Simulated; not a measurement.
LiTaO3 (R3c), zone-centre modes

Method: DFT PBEsol, scalar-relativistic, plane waves, PAW. Settings: plane waves to 420 eV, k-mesh 6×6×6 (Γ-centred), Gaussian smearing 0.05 eV. Spin–orbit coupling is left out, which can shift energies with elements as heavy as these. No spin polarisation.

Reference structure (relaxed at this level):

```xyz
10
Lattice="2.5698 1.4837 4.5904 -2.5698 1.4837 4.5904 0.0000 -2.9674 4.5904" Properties=species:S:1:pos:R:3 pbc="T T T"
Li    0.0000    0.0000    9.8074
Li    0.0000    0.0000    2.9218
Ta    0.0000    0.0000   13.7067
Ta    0.0000    0.0000    6.8210
O    -0.6359    1.4367    8.1568
O     1.5622   -0.1676    8.1568
O    -0.9262   -1.2691    8.1568
O    -1.6436    0.2146    5.8616
O     0.6359   -1.5307    5.8616
O     1.0077    1.3161    5.8616
```

Harmonic modes by finite displacements of 0.02 Å, without the LO–TO term.

At this geometry, is the structure stable against these modes?

Yes: no mode is imaginary beyond 10 cm⁻¹, and only the three translations lie near zero.

List the wavenumbers in cm⁻¹.

0, 0, 0, 138, 138, 176, 193, 193, 204, 246, 246, 256, 280, 310, 310, 357, 357, 359, 370, 370, 380, 441, 448, 448, 577, 577, 583, 661, 661, 904.

Cost: 1 run of about 6.6 core-minutes, on Arm Neoverse V2 (shared hosts).